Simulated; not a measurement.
The computed numbers are results of PBE, scalar-relativistic (collinear spin) in a plane-wave PAW code at 420 eV, 8×8×8 k-mesh, Gaussian smearing of 0.05 eV; PAW files: the program's generated set soft_2.

The calculation on MnX4, where X is one element, gave:

```json
{"Space group": "I4/m (No. 87)", "Conventional cell": "a = 6.567 Å, b = 6.567 Å, c = 4.017 Å, α = 90.00°, β = 90.00°, γ = 90.00°", "Volume": "17.32 Å³/atom", "Band gap": "zero (metallic)", "Density of states at the Fermi level": "0.35 states/(eV·atom)", "Magnetic state": "ferromagnetic", "Site spin moments": "Mn 4.05 μB", "Spin moment of the cell": "4.20 μB", "Bader charges": "X -0.24; Mn 0.97 e", "Formation energy from the elements (0 K, uncorrected)": "-0.08 eV/atom", "Bulk modulus (Birch–Murnaghan)": "131 GPa", "Pressure derivative B0′": "5.5"}
```

Sites: X on 8h, Mn on 2a.

Q: Which element is X?
A. Hg
B. Ir
C. Au
D. Tl

A: C. X is Au, so the compound is MnAu4.

The chain of runs began from a structure of the Materials Project database, expanded in volume; all values here are this work's own. Such entries can be computed or ordered models and not known phases.

The moments change along the equation of state, so B0 holds a magnetic softening and is less sure. Spin–orbit coupling, which matters for such heavy elements, is left out. The run wasn't fully tested for a lower electronic state. Site moments are of spin, integrated over atomic spheres.

Cost: 8 of the runs behind this (inputs of 5 atoms) took 36 to 81 s of wall time each (median 56 s), on 4 threads of Arm Neoverse V1. Launch command: `dft run input.yaml --threads 4 --pin off --max-ram 7168MiB --backend cpu --events-out ev --progress --plain --runs-dir out`. The hosts were shared with other jobs. The program was a development build.
